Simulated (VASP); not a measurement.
Write the native input for VASP 6.6.1 that does the following.

- Task: single point
- Functional: PBE
- Potentials or basis: VASP PAW PBE potentials, release 64 (Al, Nb_sv, C)
- Cutoff: 520 eV
- k mesh: 15 × 15 × 4
- Occupations: gaussian, width 0.1 eV
- Spin: no spin polarisation
- Dipole correction: no
- Further INCAR settings: ALGO = Fast; EDIFF = 1e-06; NBANDS = 43

The structure of Nb2AlC lies in POSCAR:

```
Nb2AlC
1.0
    3.1184250909      0.0000000000      0.0000000000
   -1.5592125454      2.7006353485      0.0000000000
    0.0000000000      0.0000000000     13.9376198955
Al Nb C
2 4 2
Direct
    0.3333333333      0.6666666667      0.7500000000
    0.6666666667      0.3333333333      0.2500000000
    0.3333333333      0.6666666667      0.0889836084
    0.6666666667      0.3333333333      0.5889836084
    0.6666666667      0.3333333333      0.9110163916
    0.3333333333      0.6666666667      0.4110163916
    0.0000000000      0.0000000000      0.0000000000
    0.0000000000      0.0000000000      0.5000000000
```

The cell is a database's computed one.

One way to write it, as run:

INCAR

```
PREC = Accurate ; ENCUT = 520
EDIFF = 1E-6 ; ISMEAR = 0
SIGMA = 0.1 ; LREAL = False
LASPH = True ; NELM = 100
ALGO = Fast ; ISIF = 2
LWAVE = False ; LCHARG = False
GGA = PE ; NBANDS = 43
```

KPOINTS

```
Automatic mesh
0
Gamma
  15 15 4
```

Potentials or basis: VASP PAW PBE potentials, release 64 (Al, Nb_sv, C).

Launch:

```console
$ cat potpaw_PBE.64/Al/POTCAR potpaw_PBE.64/Nb_sv/POTCAR potpaw_PBE.64/C/POTCAR > POTCAR
$ mpirun -np 1 vasp_std > vasp.out
```

Results of the run:

```yaml
Pressure: -0.5 GPa
Largest_force: 0.019 eV/Å
Band_gap_on_the_k_mesh: none (metal or under the smearing width)
```

Wall time 20 min on 1 thread of Intel(R) Xeon(R) Platinum 8488C (Sapphire Rapids) (shared host), peak memory 0.46 GiB.
